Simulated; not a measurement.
## ZnPd$_{3}$: what symmetry allows forces and stress to be

```
Zn Pd
1.0
    -1.98450    2.11109    3.66470
     1.98450   -2.09526    3.65661
     1.98450    2.09526   -3.65661
Zn Pd
1 3
Direct
  0.00000 0.99821 0.99821
  0.75529 0.25574 0.51142
  0.24471 0.75613 0.50045
  0.50000 0.48992 0.98992
```

Theory: DFT PBE, scalar-relativistic, plane waves, PAW.

Cutoff 420 eV; k points 12×12×12 on the computed 4-atom cell (Γ-centred); Gaussian smearing, width 0.10 eV; no spin polarisation.

This distorted cell has space group C2, with 2 operations.

Question: Without a calculation: in which directions can each atom feel a force?

Answer: A force must be left unchanged by every operation that keeps its atom in place, so it lies in the space that those operations leave fixed. Atoms that the group maps onto each other feel forces of one size.
```
atom site symmetry operations at the site equivalent to atom allowed force (Cartesian)
 Zn1              2                       2                   1   along (1.00, 0.00, 0.00)
 Pd2              1                       1                   2              any direction
 Pd3              1                       1                   2              any direction
 Pd4              2                       2                   4   along (1.00, 0.00, 0.00)
```

That leaves 5 independent force components of 12, tied by 1 condition that the forces sum to zero, so 4 remain. A relaxation in this cell that keeps the symmetry moves the atoms in these directions alone.

Question: And the stress tensor?

Answer: It must be invariant under the point group, which leaves 4 independent components: xz, xy vanish.

Question: Do the computed values obey this?

Answer: Yes. Forces (eV/Å):
```
Zn1  0.054  0.000  0.000
Pd2 -0.243 -0.175  0.276
Pd3 -0.243  0.175 -0.276
Pd4  0.432  0.000  0.000
```

Stress (GPa, compression positive, xx yy zz yz xz xy): 0.12 -5.46 -0.38 0.10 0.00 0.00. The program imposes the same operations on density, forces and stress, so this confirms the analysis and is no independent test of the calculation.

The PBE single point behind this (4 atoms in its input) needed 55 s of wall time on one thread (processor not recorded). The program was a development build.
